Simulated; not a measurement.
# AlSbO4: the cost of one run

Method: DFT PBE, scalar-relativistic, plane waves, PAW.

**1. Starting point**

It takes space group Cmmm (No. 65, orthorhombic). Conventional cell: a = 6.286 Å, b = 6.440 Å, c = 3.015 Å, α = 90.00°, β = 90.00°, γ = 90.00°. Around Al (site symmetry mmm) lie 6 O at 1.92 Å. Sb (site symmetry mmm) is surrounded by 6 O at 1.95 to 1.99 Å. O (site symmetry 2mm) is surrounded by 2 Al at 1.92 Å and 1 Sb at 1.95 Å. O (site symmetry m2m) is surrounded by 1 Al at 1.92 Å and 2 Sb at 1.99 Å.

As a file:

```xyz
18
Lattice="-3.1430 -3.2199 3.0145 -3.1430 3.2199 3.0145 -6.2860 0.0000 -3.0145" Properties=species:S:1:pos:R:3 pbc="T T T"
Al   -3.1430    0.0000    1.5073
Al   -9.4290    0.0000    1.5073
Al   -9.4290    0.0000    4.5218
Sb   -6.2860    0.0000    0.0000
Sb   -6.2860    0.0000    3.0145
Sb    0.0000    0.0000    0.0000
O    -1.9535    0.0000    0.0000
O    -8.2395    0.0000    0.0000
O    -8.2395    0.0000    3.0145
O    -3.1430   -1.9193    1.5073
O    -9.4290   -1.9193    1.5073
O    -6.2860    1.3005    1.5073
O    -3.1430    1.9193    1.5073
O    -9.4290    1.9193    1.5073
O    -6.2860   -1.3005    1.5073
O    -4.3324    0.0000    0.0000
O    -4.3324    0.0000    3.0145
O   -10.6184    0.0000    3.0145
```

It goes back to an entry of the Materials Project, which need not be the stable form.

No relaxation comes first: the listed cell is the starting point.

**2. The perfect supercell on the trajectory's mesh**

input.yaml

```yaml
crystal:
  lattice:
    - [-3.1429869705, -3.2198548657, 3.01452656]
    - [-3.1429869705, 3.2198548657, 3.01452656]
    - [-6.285973941, 0.0, -3.01452656]
  atoms:
    - { symbol: Al, position: [0.3333333333, 0.3333333333, 0.1666666667] }
    - { symbol: Al, position: [0.6666666667, 0.6666666667, 0.8333333333] }
    - { symbol: Al, position: [1.0, 1.0, 0.5] }
    - { symbol: Sb, position: [0.3333333333, 0.3333333333, 0.6666666667] }
    - { symbol: Sb, position: [0.6666666667, 0.6666666667, 0.3333333333] }
    - { symbol: Sb, position: [0.0, 0.0, 0.0] }
    - { symbol: O, position: [0.1035919133, 0.1035919133, 0.2071838267] }
    - { symbol: O, position: [0.4369252467, 0.4369252467, 0.8738504933] }
    - { symbol: O, position: [0.77025858, 0.77025858, 0.54051716] }
    - { symbol: O, position: [0.6313815433, 0.0352851233, 0.1666666667] }
    - { symbol: O, position: [0.9647148767, 0.3686184567, 0.8333333333] }
    - { symbol: O, position: [0.29804821, 0.70195179, 0.5] }
    - { symbol: O, position: [0.0352851233, 0.6313815433, 0.1666666667] }
    - { symbol: O, position: [0.3686184567, 0.9647148767, 0.8333333333] }
    - { symbol: O, position: [0.70195179, 0.29804821, 0.5] }
    - { symbol: O, position: [0.22974142, 0.22974142, 0.45948284] }
    - { symbol: O, position: [0.5630747533, 0.5630747533, 0.1261495067] }
    - { symbol: O, position: [0.8964080867, 0.8964080867, 0.7928161733] }
  symmetry: { detect: false }
basis:
  ecutwfc: 420
kpoints:
  mp_grid: { grid: [2, 2, 2], shift: [0.5, 0.5, 0.5] }
hamiltonian:
  xc: pbe
scf:
  occupations: { method: gaussian, width: 0.1 }
output:
  forces: true
  stress: true
  eigenvalues: true
```

Run with:

```console
> dft run input.yaml --threads 4 --pin off --max-ram 5120MiB --backend cpu --events-out ev --progress --plain --runs-dir out
```

What time and memory should one allow on 4 threads of Intel Xeon Platinum 8375C at 2.90GHz (Ice Lake), shared host?

About 2 s, with a peak of 0.59 GiB.
